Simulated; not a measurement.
NiPt:

```
Pt Ni
1.0
     1.35360    0.78150    4.22965
    -1.35360    0.78150    4.22965
     0.00000   -1.56300    4.22965
Pt Ni
1 1
Direct
  0.50000 0.50000 0.50000
  0.00000 0.00000 0.00000
```

The cell comes from a database or a generator and needn't be the stable form of this composition.

```yaml
Program: an electronic-structure code
Task: single point
Functional: PBEsol
Potentials_or_basis: all-electron LAPW, scalar-relativistic
Cutoff: 289 eV (chosen from the basis error)
Basis_error_allowed: 0.001 eV/atom
k_mesh: 11 × 11 × 11
Occupations: fermi-dirac, width 0.05 eV
Spin: collinear spin, ferromagnetic start
Starting_moments: "[0.0, 1.0] μB"
```

On this cell: pressure -7.2 GPa; largest force under 0.003 eV/Å; net moment 1.03 μB per cell; site moments Pt +0.25; Ni +0.82 μB; band gap on the k mesh none (metal or under the smearing width).

The same run follows on a disturbed copy (atoms moved at random, drawn with an rms of 0.05 Å):

```
Pt Ni
1.0
     1.35360    0.78150    4.22965
    -1.35360    0.78150    4.22965
     0.00000   -1.56300    4.22965
Pt Ni
1 1
Direct
  0.48181 0.51241 0.50315
  0.01395 0.99185 0.98912
```

What changes?

The energy (extrapolated to zero smearing) moves by +4.3 meV/atom; pressure -7.1 GPa; largest force 0.232 eV/Å; net moment 1.03 μB per cell; site moments Pt +0.25; Ni +0.82 μB; band gap on the k mesh none (metal or under the smearing width).

Forces in eV/Å, atoms in the order of the input:
```
Pt   0.190  0.083 -0.102
Ni  -0.190 -0.083  0.102
```

Stress tensor (GPa, compression positive):
```
-7.26  0.06 -0.25
 0.06 -7.32 -0.19
-0.25 -0.19 -6.58
```

Timing: of two timed runs behind this (PBEsol single point; inputs of 2 atoms), the shorter needed 34 s of wall time and the longer 4.1 min, on 2 threads of Intel Xeon 6975P-C (Granite Rapids). Launch command: `dft run input.yaml --threads 2 --pin off --max-ram 6144MiB --backend cpu --events-out ev --progress --plain --runs-dir out`. The hosts were shared, so the times are rough. The program was a development build.
